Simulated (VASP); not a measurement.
EuS:

```
Eu S
1.0
     0.00000    2.97850    2.97850
     2.97850    0.00000    2.97850
     2.97850    2.97850    0.00000
Eu S
1 1
Direct
  0.00000 0.00000 0.00000
  0.50000 0.50000 0.50000
```

Base run:

```yaml
Program: VASP 6.6.1
Functional: PBEsol
Potentials_or_basis: VASP PAW PBE potentials, release 64 (Eu, S)
Cutoff: 520 eV
k_mesh: 10 × 10 × 10
Occupations: fermi-dirac, width 0.05 eV
Spin: collinear spin, ferromagnetic start
Starting_moments: "[7.0, 0.0] μB"
Hubbard_terms: Eu f U = 6 eV
```

Its results: band gap on the k mesh 0.28 eV, indirect (least direct gap 0.56 eV); pressure -1.9 GPa; net moment 7.00 μB per cell; site moments Eu +6.73; S -0.07 μB.

The run is repeated on the same cell with these changes: hubbard terms from Eu f U = 6 eV to none. What comes out?

Band gap on the k mesh none (metal or under the smearing width); pressure -5.8 GPa; net moment 6.97 μB per cell; site moments Eu +6.59; S -0.07 μB.

The U term pushes filled and empty states of the shell apart.

Caveats: the PAW data sets were made with another functional, which shifts forces and pressure a little; spin-orbit coupling is left out, which moves the levels of the heavy elements; a cell with one magnetic atom can't hold antiferromagnetic order, which such compounds often take; without U or exact exchange the f levels are misplaced, which can close gaps and shift moments and volumes (some runs).

A k mesh can miss the band edges.

Time and hardware: of two timed runs behind this (inputs of 2 atoms), the shorter took 99 s of wall time and the longer 1.9 min, on one MPI rank of AMD EPYC 7R13 (Zen 3). Launch command: `mpirun -np 1 vasp_std > vasp.out`. The hosts were shared with other jobs, which can slow a run.
